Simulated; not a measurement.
# Relaxation of MgCd3, part 2 of 2

Aim: in MgCd3, a database entry, slightly rescaled, relax cell and atoms, then read levels, charges and fields where it ends.

DFT, PBE, no spin polarisation, plane waves, PAW. Relaxing cell and atoms. The steps go on from the part before.

## (6) Maps of the fields

Maps in the plane spanned by a and b at height 0.750 along c (axes of the input's cell), one cell: a runs left to right (19 points from zero), b bottom to top (19 points), 120° apart. Near the nuclei they are pseudo-fields.

Valence density. Ten steps from '0' (0.10 e/Å³) to '9' (25.50 e/Å³), finer at the low end (step k begins (100^(k/10) - 1)/99 of the way up):
```
0025664100014665200
0268974100147986200
1589973101379985100
2699841001489962000
3677420002477631001
2443100001344210001
1111000001111000000
0000000000000000000
0001121100000000000
0013443100000010000
0147874100002662000
1479974100028982000
2699962000069960000
3688631000168610001
2565210000022000001
1221000000000000000
0000000000000000000
0000011000000011000
0001232100001232100
```

ELF. Ten even steps from '0' (0.04) to '9' (0.91):
```
1124543122213454211
1247863122136874211
1479953121359974111
2589641221469852121
2465421212456421221
2333112211333212321
1111222221111234432
2222211222223344433
3221121122333100133
3213443123320010023
2135653123202442023
1369963133024242033
2489842231042240132
2577521340144410431
2444212440022004421
1221123441000144321
1111222333223332221
1111111233333211111
2111222123321222111
```

Atoms within 0.2 Å of the plane, in fractions of a and b: Mg at (0.67, 0.33), Cd at (0.17, 0.83), Cd at (0.17, 0.33), Cd at (0.67, 0.83).

Scans along the contacts give these minima of the density:

| contact | length (Å) | minimum at (fraction) | density (e/Å³) | ELF |
| --- | --- | --- | --- | --- |
| Cd3–Cd5 | 3.084 | 0.50 | 0.171 | 0.23 |
| Mg1–Cd3 | 3.091 | 0.38 | 0.109 | 0.18 |

```
fraction  Cd3–Cd5  Mg1–Cd3
     0.2     5.34     1.41
     0.3    0.876    0.142
     0.4     0.25     0.11
     0.5    0.171    0.136
     0.6     0.25    0.241
     0.7    0.876    0.865
     0.8     5.34     5.29
```

(Smooth valence density in e/Å³ at fractions of each contact.)

## (7) Results

What follows sums up all 2 parts.

| quantity | value |
| --- | --- |
| moves | 3 |
| energy gained | 11.0 meV/atom |
| largest move | 0.00 Å |
| space group (0.01 Å), before / after | P6_3/mmc / P6_3/mmc |
| cell | a = 6.182 Å, b = 6.182 Å, c = 5.325 Å, α = 90.00°, β = 90.00°, γ = 120.00° |
| volume | 22.03 Å³/atom (-0.8 %) |
| pressure at the end | -0.02 GPa |
| formation energy (elements from separate runs) | -0.08 eV/atom |
| character | metal |
| density of states, mean within 0.25 eV of the Fermi level | 2.1 per eV per cell |
| Bader charges | Mg +1.38, Cd -0.46 e |

What this shows: The volume shrank by 0.8 %, and the atoms end where they began within the cell; the energy fell by 11.0 meV per atom. With 24 symmetry operations imposed, the end may be a saddle point towards distortions that break them. It is a metal; within 0.25 eV of the Fermi level the density of states averages 2.1 per eV per cell. Mg loses most charge (+1.38 e on average) and Cd gains most (-0.46 e). Against the elements' reference phases (Mg hcp, Cd hcp; separate runs with the same functional) the formation energy is -0.08 eV per atom, so it is bound against them, though other compounds may compete.

Run time: the run behind this (8 atoms in its input) took 78 s (wall time) on 2 threads (processor not recorded). Command: `dft run input.yaml --threads 2 --pin off --max-ram 2560MiB --backend cpu --events-out ev --progress --plain --runs-dir out`. The program was a development build.
